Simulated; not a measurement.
**CuAgO$_{2}$: which magnetic state is lowest?**

These are results of an electronic-structure code, DFT r2SCAN, scalar-relativistic, plane waves, PAW, not measurements.

```cif
data_structure
_symmetry_space_group_name_H-M 'P 1'
_symmetry_Int_Tables_number 1
_cell_length_a 2.8164
_cell_length_b 3.3539
_cell_length_c 5.4042
_cell_angle_alpha 90.000
_cell_angle_beta 90.000
_cell_angle_gamma 90.000
_cell_volume 51.05
loop_
_atom_site_label
_atom_site_type_symbol
_atom_site_fract_x
_atom_site_fract_y
_atom_site_fract_z
_atom_site_occupancy
Cu1 Cu 0.50000 0.50000 0.50000 1
Ag1 Ag 0.00000 0.00000 0.00000 1
O1 O 0.00000 0.50000 0.27085 1
O2 O 0.00000 0.50000 0.72915 1
```

```
plane-wave cutoff                               : 500 eV
Γ-centred k-mesh                                : 14×12×8
occupation rule                                 : Gaussian smearing, 0.1 eV
list of starting moments (μB, in atom order)    : 2.5 0 0 0
check for lower electronic states after the SCF : off
```

All runs keep this geometry, which isn't relaxed for the lowest state (largest force there 0.078 eV/Å, pressure -0.3 GPa; forces reach 0.19 eV/Å in another state) and needn't be a stable compound; relaxing each order can shift differences of a few meV. r2SCAN tends to overstate moments in metals, so a weak moment here may be absent in the real material. Site moments are spin moments in atom-centred spheres that scale with the neighbour distance. The states are those that the runs reached from these starts; a lower one can exist. No antiferromagnetic start is among these.

Q: Starts tried: no spin; large parallel starting moments. Which state comes out lowest, and what are the moments?

A: Of the states reached here, with no antiferromagnetic start among them, the lowest is ferromagnetic, reached from the start “large parallel starting moments”, with site moments (μB) Cu +0.22. The next state lies only 0.78 meV/atom higher, which mesh, smearing and relaxation can turn, so the order isn't settled.

```tsv
start	ends	energy above lowest (meV/atom)	site moments (μB)	gap on mesh (eV)	P (GPa)
no spin	non-magnetic	0.78	none over 0.05	metal	-0.4
large parallel starting moments	ferromagnetic	0.00	Cu +0.22	metal	-0.3
```

Cost: 2 runs of about 2.2 core-minutes in all, on Intel Xeon 6985P-C (Granite Rapids) (shared hosts).